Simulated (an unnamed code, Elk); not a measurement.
Deforming CuI

```xyz
4
Lattice="4.3100 0.0000 0.0000 -2.1550 3.7326 0.0000 0.0000 0.0000 7.0900" Properties=species:S:1:pos:R:3 pbc="T T T"
Cu    0.0000    2.4884    0.0000
Cu    2.1550    1.2442    3.5450
I     0.0000    2.4884    2.7296
I     2.1550    1.2442    6.2747
```

Atom numbers follow the list: Cu1, Cu2, I3, I4.

The cell is COD entry 9008867, as deposited and not checked against the literature; nothing was relaxed.

No spin–orbit coupling, which matters for the heavy atoms here.

The calculation used Elk 11.2.3 with local patches, DFT, PBE, all-electron APW+lo, Dirac cores, scalar-relativistic bands.

Settings: a Γ-centred 9×9×5 k mesh, Fermi–Dirac smearing of 0.0544 eV, R·Kmax = 8 on the mean sphere radius, lmax = 10, no spin polarisation; the unnamed code's LAPW agrees with Elk's plain run of this crystal within 0.15 eV in the gap (where the two part, Elk's levels and gaps are left out).

x, y and z are the Cartesian axes of the cell as listed; fractional coordinates follow a strain, and an engineering shear is twice the off-diagonal strain component.

(1) With this change (equal xy, yz and zx engineering shear strains of -3 %), what becomes of the gap?

Results:

(1) Gap on the k mesh 1.09 → 1.06 eV.

Wall-clock times with 4 atoms in the input: unnamed code, 6.3 min, on one thread of Intel Xeon 6975P-C (Granite Rapids) or Intel Xeon Platinum 8488C (Sapphire Rapids), where recorded. Time covers all that its run computed. Some hosts were shared, so the times are rough. The unnamed code was a development build.
